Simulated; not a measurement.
Predict the output of the script below (unnamed code through its Python package).

The script reads `phpbo4.extxyz`:
```text
14
Lattice="4.796977 0.0 0.0 0.0 6.666016 0.0 -0.719075 0.0 5.806592" Properties=species:S:1:pos:R:3 pbc="T T T"
H    -0.35953750    0.00000000    2.90329600
H     0.00000000    0.00000000    0.00000000
P    -0.17976875    4.74150385    1.45164800
P    -0.53930625    1.92451215    4.35494400
Pb    2.21871975    2.00347111    1.45164800
Pb    1.85918225    4.66254489    4.35494400
O     3.54319086    3.87480178    0.74694838
O     0.53471114    2.79121422    5.05964362
O     0.89424864    3.87480178    2.15634762
O     3.18365336    2.79121422    3.65024438
O     3.91944351    5.64408242    2.52294100
O     0.15845849    1.02193358    3.28365100
O     0.51799599    5.64408242    0.38035500
O     3.55990601    1.02193358    5.42623700
```

`plan.py`
```python
# -*- coding: utf-8 -*-
"""What the engine would do for PHPbO4, without solving."""

import dft as az

cell = az.Crystal.from_extxyz("phpbo4.extxyz")

job = cell.calculation()
job = job.functional("r2scan")
job = job.pseudopotentials("nc")
job = job.kpoints(spacing=0.4)
job = job.occupations("fixed")
job = job.mixing("anderson", preconditioner="resta").scf(tolerance=1e-09, max_iterations=150)
session = job.session()
print("features:", ", ".join(session.active_features))
print("SCF threshold (eV):", session.dr2_threshold)
planned = session.plan(dry_run=True)
told = planned.describe()
for name in ("ecut_ev", "ecutrho_ev", "n_bands", "nominal_top_band", "n_pw_range", "fft_dense", "fft_smooth", "n_sym_ops", "cell_volume_ang3"):
    print(f"{name:18s} {told[name]}")
for notice in planned.prep()["deck_notices"]:
    print("resolved:", notice["kind"])
```

```console
$ python plan.py
DeckWarning: basis.ecutwfc = 1290 eV, auto-derived from the records' recommended cutoffs: set by O (normal level)
features: Mgga, R2scan, StepOccupations
SCF threshold (eV): 1e-09
ecut_ev            1290.0
ecutrho_ev         5160.0
n_bands            58
nominal_top_band   44
n_pw_range         [19478, 19582]
fft_dense          [60, 80, 72]
fft_smooth         [60, 80, 72]
n_sym_ops          4
cell_volume_ang3   185.67579808912413
resolved: cutoff_auto_derived
resolved: cutoff_auto_derived
resolved: n_bands_auto_derived
resolved: check_enabled
```
(Warnings from the package without file and line.)

The structure comes from a database and needn't be a stable phase.

(A comment or docstring line of the script was reworded after the run, the code is as it ran.)

Cost: the run behind this (14 atoms in its input) took 0.8 s of wall time on one thread of Intel Xeon Platinum 8488C (Sapphire Rapids). The host was shared, and the program was a development build.
